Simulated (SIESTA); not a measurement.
Sn2Pt:

```
CELL_PARAMETERS angstrom
0.00000 3.21250 3.21250
3.21250 0.00000 3.21250
3.21250 3.21250 0.00000
ATOMIC_POSITIONS crystal
Pt 0.00000 0.00000 0.00000
Sn 0.75000 0.75000 0.75000
Sn 0.25000 0.25000 0.25000
```

* Program: SIESTA 5.4.2
* Task: single point
* Functional: PBEsol
* Potentials or basis: PseudoDojo 0.4 standard (PBEsol files)
* Basis: DZP (energy shift 0.003 Ry; two zetas on semicore shells)
* Grid cutoff: 800 Ry
* Energy shift: 0.003 Ry
* k mesh: 7 × 7 × 7
* Occupations: fermi-dirac, width 0.05 eV
* Spin: no spin polarisation

On this cell: pressure 3.6 GPa; largest force zero by symmetry; band gap on the k mesh none (metal or under the smearing width).

The same run follows on a disturbed copy (atoms moved at random, drawn with an rms of 0.05 Å):

```
Pt Sn
1.0
     0.00000    3.21250    3.21250
     3.21250    0.00000    3.21250
     3.21250    3.21250    0.00000
Pt Sn
1 2
Direct
  0.00399 0.99779 0.99208
  0.74753 0.74484 0.75776
  0.24811 0.24053 0.26066
```

Task: What changes?

Result: The energy (extrapolated to zero smearing) moves by +6.1 meV/atom; pressure 3.8 GPa; largest force 0.557 eV/Å; band gap on the k mesh none (metal or under the smearing width).

Forces on the atoms (eV/Å):
```
Pt   0.342  0.307 -0.314
Sn  -0.173 -0.075  0.076
Sn  -0.170 -0.231  0.238
```

Stress tensor (GPa, compression positive):
```
 3.77  0.36 -0.34
 0.36  3.78 -0.03
-0.34 -0.03  3.78
```

Caveats: short orbitals over semicore shells can move pressures by several GPa; the basis of atomic orbitals isn't converged, which shifts pressures, moduli and gaps.

Of two timed runs behind this (PBEsol single point; inputs of 3 atoms), the shorter took 1.9 min of wall time and the longer 2.1 min, on one thread of Intel Xeon Platinum 8375C (Ice Lake). Launch command: `siesta Sn2Pt.fdf > Sn2Pt.out 2>&1`. The hosts were shared, so the times are rough.
